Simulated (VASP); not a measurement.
SrO2: equation of state with PBE

The system is SrO2.

```
CELL_PARAMETERS angstrom
-1.77500 1.77500 3.27500
1.77500 -1.77500 3.27500
1.77500 1.77500 -3.27500
ATOMIC_POSITIONS crystal
Sr 0.00000 0.00000 0.00000
O 0.60300 0.60300 0.00000
O 0.39700 0.39700 0.00000
```

| Property | Result |
| --- | --- |
| Program | VASP 6.6.1 |
| Task | equation of state |
| Functional | PBE |
| Potentials or basis | VASP PAW PBE potentials, release 64 (Sr_sv, O) |
| Cutoff | 520 eV |
| k mesh | 11 × 11 × 11 |
| Occupations | fermi-dirac, width 0.05 eV |
| Spin | no spin polarisation |
| Further INCAR settings | ALGO = Normal; EDIFF = 1e-07; NBANDS = 18 |

```
Equilibrium volume                        : 15.46 Å³/atom (rough: see the caveat)
Bulk modulus at fixed shape and positions : 79 GPa (rough)
```

Energy against volume, from the lowest point:
```tsv
volume (Å³/atom)	energy (meV/atom)
12.932	126.44
13.207	93.49
13.483	65.93
13.758	43.24
14.033	24.96
14.308	10.66
14.583	0.00
```

All runs of the series together: 6.2 min on 1 thread of Intel(R) Xeon(R) 6975P-C (Granite Rapids), with other jobs on the host.

Caveat: the minimum lies near or beyond the end of the volumes run; the cell was scaled at fixed shape and fractional positions, which overstates the stiffness of a crystal with free parameters, most of all of layers and chains.
